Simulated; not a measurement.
## AlAs: equation of state with PBE

The system is AlAs.

```xyz
2
Lattice="0.0000 2.8304 2.8304 2.8304 0.0000 2.8304 2.8304 2.8304 0.0000" Properties=species:S:1:pos:R:3 pbc="T T T"
As    4.2456    4.2456    4.2456
Al    0.0000    0.0000    0.0000
```

```
Program             : unnamed code
Task                : equation of state
Functional          : PBE
Potentials or basis : built-in PAW earlier set
Cutoff              : 900 eV
Density cutoff      : 3600 eV
k mesh              : 8 × 8 × 8
Occupations         : fermi-dirac, width 0.05 eV
Spin                : no spin polarisation
```

| Item | Value |
| --- | --- |
| Equilibrium volume | 23.49 Å³/atom |
| Bulk modulus | 67 GPa |
| Pressure derivative of the bulk modulus | 4.2 |

Energy against volume, from the lowest point:
```csv
volume (Å³/atom),energy (meV/atom)
21.314,50.11
21.768,30.26
22.221,15.83
22.675,6.28
23.128,1.15
23.582,0.00
24.035,2.45
```

All runs of the series together: 19 s on 2 threads of Arm Neoverse V2 (shared host).

PBE usually gives volumes a little too large and moduli too small. Zero-point motion and thermal expansion aren't in these numbers.
